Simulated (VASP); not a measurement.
Crystal: Si.

```
CELL_PARAMETERS angstrom
0.00000 2.71356 2.71356
2.71356 0.00000 2.71356
2.71356 2.71356 0.00000
ATOMIC_POSITIONS crystal
Si 0.75000 0.75000 0.75000
Si 0.50000 0.50000 0.50000
```

Base run:

- Program: VASP 6.6.1
- Functional: r2SCAN
- Potentials or basis: VASP PAW PBE potentials, release 64 (Si)
- Cutoff: 520 eV
- k mesh: 7 × 7 × 7
- Occupations: fermi-dirac, width 0.02 eV
- Spin: no spin polarisation

Its results: band gap on the k mesh 0.77 eV, indirect (least direct gap 2.76 eV); pressure 0.7 GPa.

Question: The run is repeated on the same cell with these changes: functional from r2SCAN to PBE. What comes out?

Answer: Band gap on the k mesh 0.57 eV, indirect (least direct gap 2.57 eV); pressure 2.2 GPa.

r2SCAN gives the wider gap, since meta-GGAs in the generalised Kohn-Sham scheme recover part of the derivative discontinuity.

Caveats: an odd mesh through Γ misses points on the zone boundary, where band edges often lie; the PAW data sets were made with another functional, which shifts forces and pressure a little (some runs).

Wall-clock times with 2 atoms in the input: PBE single point, 3.1 s; r2SCAN single point, 11 s. They ran on 4 MPI ranks of Intel Xeon Platinum 8488C (Sapphire Rapids). Launch command: `mpirun -np 4 vasp_std > vasp.out`. The times give a sense of scale, and aren't a controlled comparison. The hosts were shared with other jobs, which can slow a run.
